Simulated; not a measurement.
## Run, SrCd₂Sb₂

Input file of the program:

```yaml
crystal:
  lattice:
    - [2.331934, 4.039025, 0.0]
    - [-2.331934, 4.039025, 0.0]
    - [0.0, 0.0, 7.747033]
  atoms:
    - { symbol: Sr, position: [0.0, 0.0, 0.0] }
    - { symbol: Cd, position: [0.3333, 0.3334, 0.6308] }
    - { symbol: Cd, position: [0.6667, 0.6666, 0.3692] }
    - { symbol: Sb, position: [0.3333, 0.3334, 0.2508] }
    - { symbol: Sb, position: [0.6667, 0.6666, 0.7492] }
  symmetry: { tolerance: 0.0003 }
kpoints:
  mp_grid: { grid: [6, 6, 4], shift: [0, 0, 0] }
  band_path:
    path:
      - [0.0, 0.0, 0.0]
      - [0.49999993, 0.50000002, 0.0]
      - [0.33333328, 0.66666676, 0.0]
      - [0.0, 0.0, 0.0]
      - [0.0, 0.0, 0.5]
      - [0.49999993, 0.50000002, 0.5]
      - [0.33333328, 0.66666676, 0.5]
      - [0.0, 0.0, 0.5]
      - [0.49999993, 0.50000002, 0.5]
      - [0.49999993, 0.50000002, 0.0]
      - [0.33333328, 0.66666676, 0.5]
    npoints: 6
magnetization:
  spin_polarized: false
scf:
  occupations: { method: gaussian, width: 0.0967 }
  lower_state_search: "off"
  max_iter: 200
hamiltonian:
  pseudopotentials: { kind: paw }
  xc: pbe
basis:
  ecutwfc: 420
  fft_grid_basis: typed
output:
  forces: true
  stress: true
  eigenvalues: true
  bader: true
  populations: true
  elf: true
  write_potential: true
  volumetric_format: npy
  dos:
    e_range: [-12, 8]
    de: 0.05
    projected: { site_lists: { Cd: [Cd], Sb: [Sb], Sr: [Sr] } }
checkpoint:
  read: saved_state
```

The saved state is an earlier solution for the same cell, perhaps on another mesh. 

Output (shortened):

```
Warning: the atoms were moved onto the symmetric positions of the space group found under crystal.symmetry.tolerance 3.0e-4 (fractional; no operation is sought that the atoms, as they stand in a round, miss by more than twice it, and no atom is moved by as much as it), and the run uses the moved positions.
Pseudopotentials: kind: paw
Pseudopotential: Sr, paw, valence charge 10, recommended cutoff 420 eV (normal), Sr.paw
Pseudopotential: Cd, paw, valence charge 20, recommended cutoff 420 eV (normal), Cd.paw
Pseudopotential: Sb, paw, valence charge 15, recommended cutoff 420 eV (normal), Sb.paw
Functional definition: PBE
  exchange = pbe_x(kappa = kappa, mu = beta*pi^2/3)
  correlation = pbe_c(beta = beta)
Crystal: 5 atoms, lattice volume = 145.935 Å³
Basis set: ecut = 420 eV, 2839 PW (Γ), exchange–correlation on 64×64×108 points (8 copies of the dense FFT grid, shifted against one another)
Bands: 48, of which v1, the nominal top of the filled ones, is band 40 counted from 1 (39 counted from 0)
Symmetry: 12 space group operations
Space group: P-3m1 (ITA 164), of the structure as read, at distance tolerance 1.6e-3 Å
k-points: 24 of 144
Initial density: read from a saved state, or passed on in memory by an earlier SCF of this step, an earlier step, the calling program or the single point that the run made first
Functional: x = pbe(κ = 0.804, μ = 0.2195), c = pbe(β = 0.0667)
Free energy (F): -33024.5728 eV
Harris-Foulkes:  -33024.5728 eV  (|F-HF|=9.26e-8)
Internal energy: -33024.5716 eV  (E = F + TS)
E sigma→0 (E₀):  -33024.5722 eV
Entropy (-TS):   -0.0012 eV (-0.244 meV/atom)
Fermi energy:    10.3183 eV
--- Per-component energies (eV) ---
  E_band       = -1360.1332
  E_kinetic    = 1672.8785
  E_local      = -12128.5733  (includes V_loc(G=0)·N_el)
  E_nonlocal   = 993.7206
  E_hartree    = 5507.9914
  E_xc         = -805.9393
  E_vxc        = -801.0889  (∫ρ·V_xc dr)
  E_paw        = -20013.4758  (= ΣΔE_a)
  E_vpaw       = -2113.0534  (= ΣTr[D̂ρ^β])
  E_aug_tail   = 0.0000  (compensation charges beyond the density's cutoff)
  E_ewald      = -8251.1737
  E_smearing   = -0.0012  (= −TS)
--- Forces (eV/Å), atoms counted from 1 ---
  atom   1  Sr     0.0000     0.0000     0.0000
  atom   2  Cd     0.0000     0.0000     0.0213
  atom   3  Cd     0.0000     0.0000    -0.0213
  atom   4  Sb     0.0000     0.0000    -0.2603
  atom   5  Sb     0.0000     0.0000     0.2603
--- Stress (GPa, compression-positive) ---
        3.7557       0.0000       0.0000
        0.0000       3.7557       0.0000
        0.0000       0.0000       3.1167
  P = ⅓ Tr σ = 3.5427 GPa (35.427 kbar)
--- Löwdin populations: 5 sites ---
  site symbol       q [e]
     0     Sr      8.4557
     1     Cd     18.8825
     2     Cd     18.8825
     3     Sb     16.5104
     4     Sb     16.5104
  spilling = 0.0095 (of n_electrons = 80.0000)
--- Bader charges: 5 sites ---
  site symbol  charge [e]  shift [e]
     0     Sr      1.3495     0.0000
     1     Cd      0.2586     0.0001
     2     Cd      0.2586     0.0001
     3     Sb     -0.9333     0.0001
     4     Sb     -0.9333     0.0001
```

Origin: a database entry at a rescaled volume.

Cost: the run behind this (5 atoms in its input) took 55 s (wall time) on one thread (processor not recorded). The program was a development build.
